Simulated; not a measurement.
Structure: KAlMo2O8 (P-3m1) from a database of computed structures, at its r2SCAN minimum. It is trigonal, P-3m1 (No. 164); conventional cell a = 5.554 Å, c = 7.018 Å, 15.62 Å³ an atom. Around K lie 12 O at 2.83–3.21 Å; around Al lie 6 O at 1.89 Å; around Mo lie 4 O at 1.72–1.78 Å; around O lie 1 Mo at 1.78 Å and 1 Al at 1.89 Å and 1 K at 2.83 Å; around O lie 1 Mo at 1.72 Å and 3 K at 3.21 Å.

```cif
data_structure
_symmetry_space_group_name_H-M 'P-3m1'
_symmetry_Int_Tables_number 164
_cell_length_a 5.5542
_cell_length_b 5.5542
_cell_length_c 7.0180
_cell_angle_alpha 90.000
_cell_angle_beta 90.000
_cell_angle_gamma 120.000
_cell_volume 187.49
loop_
_atom_site_label
_atom_site_type_symbol
_atom_site_symmetry_multiplicity
_atom_site_Wyckoff_symbol
_atom_site_fract_x
_atom_site_fract_y
_atom_site_fract_z
_atom_site_occupancy
K1 K 1 b 0.00000 0.00000 0.50000 1
Al1 Al 1 a 0.00000 0.00000 0.00000 1
Mo1 Mo 2 d 0.66667 0.33333 0.23837 1
O1 O 6 i 0.15795 0.84205 0.84088 1
O2 O 2 d 0.66667 0.33333 0.48376 1
```

The questions ask for values computed with an electronic-structure code on this geometry. No magnetic order and no zero-point or thermal motion.

**Question.** What gap does r2SCAN give, and where are the band edges?

**Answer.** With r2SCAN the gap is 4.36 eV and direct, at Γ.

**Question.** How does the gap change from r2SCAN to PBE+SOC (6×6×4)?

**Answer.** With PBE+SOC the valence top lies at Γ–A (0.06 of the way from Γ) and the conduction bottom at Γ, 3.978 eV higher; the smallest vertical gap, at Γ, is 3.978 eV. Least and direct gap differ so little that the kind isn't settled. Spin-orbit coupling itself accounts for -0.01 eV. The gap differs by -0.38 eV from r2SCAN's.

**Question.** How does the gap change from r2SCAN to PBE0 (6×6×2)?

**Answer.** With PBE0 the valence top lies at Γ–A (0.06 of the way from Γ) and the conduction bottom at Γ, 6.199 eV higher; the smallest vertical gap, at Γ, is 6.199 eV. Least and direct gap differ so little that the kind isn't settled. The gap differs by +1.84 eV from r2SCAN's.

**Question.** Roughly how does the cost of the PBE+SOC run (6×6×4) compare with r2SCAN's (6×6×4)?

**Answer.** About 4 times as much (5 core-minutes against 80 core-seconds, on 4 threads of Arm Neoverse N1, on a shared host).

**Question.** What fraction of exact exchange does the dielectric-dependent hybrid take (1/ε∞ of PBE, averaged over directions)?

**Answer.** 0.325.

**Question.** Relaxed again with PBEsol, is the cell stable at the zone centre, and where do its optical modes lie?

**Answer.** The zone-centre optical frequencies run from 45 to 997 cm⁻¹, none imaginary (the rest of the zone wasn't tested). The long-range field leaves the highest mode where it is.

Only the levels marked +SOC include spin-orbit coupling.

Where an edge lies off the special points, it is a point of the mesh or the k point where a search put PBE's edge or least direct gap, reused for the other functionals, whose own edges may lie a little apart.

The meshes of the hybrids are coarse, so their gaps aren't converged to the digits shown.
